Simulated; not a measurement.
# Te2Rh: a trial structure relaxed

Aim: relax Te2Rh from this start, structure reported for this formula (Pa-3, No. 205), and see where it ends.

Method: DFT PBE, scalar-relativistic, plane waves, PAW.

## 1. The structure to begin with

The structure is cubic, space group Pa-3 (No. 205). The conventional cell has a = 6.441 Å, b = 6.441 Å, c = 6.441 Å, α = 90.00°, β = 90.00°, γ = 90.00°. Te (site symmetry 3) has 3 Rh at 2.65 Å as nearest neighbours. Rh (site symmetry -3) has 6 Te at 2.65 Å as nearest neighbours.

Structure file:

```cif
data_structure
_symmetry_space_group_name_H-M 'Pa-3'
_symmetry_Int_Tables_number 205
_cell_length_a 6.4410
_cell_length_b 6.4410
_cell_length_c 6.4410
_cell_angle_alpha 90.000
_cell_angle_beta 90.000
_cell_angle_gamma 90.000
_cell_volume 267.21
loop_
_atom_site_label
_atom_site_type_symbol
_atom_site_symmetry_multiplicity
_atom_site_Wyckoff_symbol
_atom_site_fract_x
_atom_site_fract_y
_atom_site_fract_z
_atom_site_occupancy
Te1 Te 8 c 0.36200 0.36200 0.36200 1
Rh1 Rh 4 a 0.00000 0.00000 0.00000 1
```

## 2. Probe: one point at the start

Input file input.yaml:

```yaml
crystal:
  lattice:
    - [6.441, 0.0, 0.0]
    - [0.0, 6.441, 0.0]
    - [0.0, 0.0, 6.441]
  atoms:
    - { symbol: Te, position: [0.362, 0.362, 0.362] }
    - { symbol: Te, position: [0.138, 0.638, 0.862] }
    - { symbol: Te, position: [0.862, 0.138, 0.638] }
    - { symbol: Te, position: [0.638, 0.862, 0.138] }
    - { symbol: Te, position: [0.638, 0.638, 0.638] }
    - { symbol: Te, position: [0.862, 0.362, 0.138] }
    - { symbol: Te, position: [0.138, 0.862, 0.362] }
    - { symbol: Te, position: [0.362, 0.138, 0.862] }
    - { symbol: Rh, position: [0.0, 0.0, 0.0] }
    - { symbol: Rh, position: [0.5, 0.0, 0.5] }
    - { symbol: Rh, position: [0.5, 0.5, 0.0] }
    - { symbol: Rh, position: [0.0, 0.5, 0.5] }
basis:
  ecutwfc: 420
kpoints:
  mp_grid: { grid: [4, 4, 4] }
hamiltonian:
  xc: pbe
scf:
  occupations: { method: gaussian, width: 0.1 }
  lower_state_search: "off"
output:
  forces: true
  stress: true
  eigenvalues: true
```

Command:

```sh
$ dft run input.yaml --threads 1 --pin off --max-ram 2560MiB --backend cpu --events-out ev --progress --plain --runs-dir out
```

The program printed (excerpt; [...] marks lines left out):

```text
Warning: RAYON_NUM_THREADS=1 ignored (pool sized by the plan → 1); use --threads N
[...]
Pseudopotentials: kind: paw
Pseudopotential: Te, paw, valence charge 16, recommended cutoff 420 eV (normal), Te.paw
Pseudopotential: Rh, paw, valence charge 17, recommended cutoff 420 eV (normal), Rh.paw
Functional definition: PBE
[...]
Crystal: 12 atoms, lattice volume = 267.214 Å³
Basis set: ecut = 420 eV, 5185 PW (Γ), exchange–correlation on 90×90×90 points (8 copies of the dense FFT grid, shifted against one another)
Bands: 118, of which v1, the nominal top of the filled ones, is band 98 counted from 1 (97 counted from 0)
Symmetry: 24 space group operations
Space group: Pa-3 (ITA 205), of the structure as read, at distance tolerance 6.4e-5 Å
[...]
Entropy (-TS):   -0.051759 eV (-4.313 meV/atom)
Fermi energy:    14.722395 eV
[...]
--- Forces (eV/Å), atoms counted from 1 ---
  atom   1  Te     0.24003679     0.24003679     0.24003679
  atom   2  Te    -0.24003679    -0.24003679     0.24003679
  atom   3  Te     0.24003679    -0.24003679    -0.24003679
  atom   4  Te    -0.24003679     0.24003679    -0.24003679
  atom   5  Te    -0.24003679    -0.24003679    -0.24003679
  atom   6  Te     0.24003679     0.24003679    -0.24003679
  atom   7  Te    -0.24003679     0.24003679     0.24003679
  atom   8  Te     0.24003679    -0.24003679     0.24003679
[...]
--- Stress (GPa, compression-positive) ---
        4.073101      -0.000000       0.000000
       -0.000000       4.073101       0.000000
        0.000000       0.000000       4.073101
  P = ⅓ Tr σ = 4.0731 GPa (40.731 kbar)
--- Band table (eV; the first three rows and the last of 11) ---
[...]
```

It took 16 s on 1 thread of Intel Xeon Platinum 8488C (Sapphire Rapids), shared host; peak memory 0.69 GiB.

The probe gives pressure 4.1 GPa, largest force 0.42 eV/Å, gap on this mesh none (metal). Stress or forces are large, so a loose relaxation on a coarse mesh comes first.

(Continued in part 2 of 4.)
